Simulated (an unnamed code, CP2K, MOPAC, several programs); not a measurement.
Energy against volume for SrGaSiH (started from an entry of an open crystallographic database) with hydrogen sites as listed, at fixed shape and fractional coordinates, computed by several methods (PBE and r2SCAN, where shown, with plane waves in the unnamed code); the cell shown is that of r2SCAN. With free coordinates or axes held, a curve is too stiff, and on another method's shape its minimum isn't the method's own volume. The symmetry is P3m1 (No. 156, trigonal); a = 4.166 Å, c = 4.979 Å in the conventional setting, 18.71 Å³ an atom. Sr has 3 H at 2.46 Å and 6 Si at 3.28–3.65 Å; Ga has 1 H at 1.74 Å and 3 Si at 2.46 Å; Si has 3 Ga at 2.46 Å and 6 Sr at 3.28–3.65 Å; H has 1 Ga at 1.74 Å and 3 Sr at 2.46 Å. No spin polarisation and no zero-point or thermal motion. Energies count from each curve's lowest point; fits are third-order Birch-Murnaghan.

```
Sr Ga Si H
1.0
     4.16632    0.00000    0.00000
    -2.08316    3.60814    0.00000
     0.00000    0.00000    4.97856
Sr Ga Si H
1 1 1 1
Direct
  0.00000 0.00000 0.99988
  0.66667 0.33333 0.55004
  0.33333 0.66667 0.44753
  0.66667 0.33333 0.89945
```

r2SCAN, on the shape of its own relaxed cell:
```tsv
V (Å³/atom)	E (meV/atom)
17.588	14.57
18.149	3.46
18.710	0.00
19.272	3.09
19.833	11.78
```
V₀ = 18.71 Å³ an atom and B₀ = 62 GPa.

PBE, on the shape of its own relaxed cell:

| V (Å³/atom) | E (meV/atom) |
| --- | --- |
| 17.826 | 13.35 |
| 18.395 | 3.15 |
| 18.964 | 0.00 |
| 19.533 | 2.87 |
| 20.102 | 10.87 |

V₀ = 18.96 Å³ an atom and B₀ = 56 GPa.

light PBE (260 eV and a coarse mesh), on the shape of the cell shown:
```csv
V (Å³/atom),E (meV/atom)
17.213,38.49
17.962,14.49
18.710,0.54
19.459,0.00
20.207,4.39
20.955,21.47
```
The points scatter about the fit by more than 0.3 meV an atom, since at so low a cutoff the number of plane waves jumps with the volume, so no fit is quoted.

PM7 (MOPAC), on the shape of the cell shown, as a cluster of 72 atoms at the zone centre:
```csv
V (Å³/atom),E (meV/atom)
16.465,288.38
17.588,102.77
18.710,14.39
19.833,0.00
20.955,34.53
```
The points scatter about the fit by more than 0.3 meV an atom, so no fit is quoted.

PBE/SZV (CP2K), on the shape of the cell shown:
```csv
V (Å³/atom),E (meV/atom)
16.465,211.78
17.588,97.54
18.710,32.58
19.833,3.18
20.955,0.00
```
V₀ = 20.55 Å³ an atom and B₀ = 56 GPa. The lowest point lies at an end of the range, so the fit is barely bracketed.

Wall time of the runs, where recorded: PBE single point in the unnamed code (11 runs, 4 atoms), 0.75 to 2.2 s each on 2 threads; r2SCAN single point in the unnamed code (5 runs, 4 atoms), 4.3 to 5.2 s each on 2 threads. They ran on Arm Neoverse V2. Each time covers all that its run computed. The hosts were shared, and the unnamed code was a development build.
